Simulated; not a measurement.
Level of theory: DFT PBE, scalar-relativistic, plane waves, PAW. All cells share a 420 eV cutoff and Γ-centred k meshes spaced at most about 0.3 Å⁻¹ (2π included). No spin polarisation.

Temperature and zero-point effects are left out.

Two relaxed structures of SnO2:

A.

```
Sn O
1.0
     5.16980    0.00000    0.00000
     0.00000    5.16980    0.00000
     0.00000    0.00000    5.16980
Sn O
4 8
Cartesian
  0.0000 2.5849 2.5849
  2.5849 2.5849 0.0000
  2.5849 0.0000 2.5849
  0.0000 0.0000 0.0000
  1.7530 0.8319 4.3379
  0.8319 4.3379 1.7530
  4.3379 1.7530 0.8319
  3.4168 3.4168 3.4168
  1.7530 1.7530 1.7530
  0.8319 3.4168 4.3379
  4.3379 0.8319 3.4168
  3.4168 4.3379 0.8319
```

B.

```
Sn O
1.0
    -2.02614    2.02614    5.18138
     2.02614   -2.02614    5.18138
     2.02614    2.02614   -5.18138
Sn O
2 4
Direct
  0.75000 0.25000 0.50000
  0.00000 0.00000 0.00000
  0.79759 0.79759 0.00000
  0.95241 0.45241 0.50000
  0.20241 0.20241 0.00000
  0.54759 0.04759 0.50000
```

**Question.** Which is lower in energy, and by how much?

**Answer.** B is lower, by 45 meV/atom. A has space group Pa-3 (No. 205), 11.5 Å³/atom and a gap of 0.59 eV on its mesh; B has the anatase type, space group I4_1/amd (No. 141), 14.2 Å³/atom and a gap of 1.32 eV. Counting O atoms around Sn (those within 1.25 times the shortest such distance or 1.15 times the sum of covalent radii, 1.27 where that leaves under three), A and B both have Sn 6. The lower one is the more open, so pressure narrows the difference. Origin: A and B, each reached from a Materials Project cell. Shaken at random and relaxed again, B came back. The lowest form computed isn't among them: it has the rutile type, space group P4_2/mnm (No. 136), 12.6 Å³/atom, is reached from a cell as deposited in COD and lies 57 meV/atom below the best shown.

Kohn–Sham gaps at this level usually fall short of measured ones. Some candidate types were left out of the draw beforehand, so a known form may be missing.
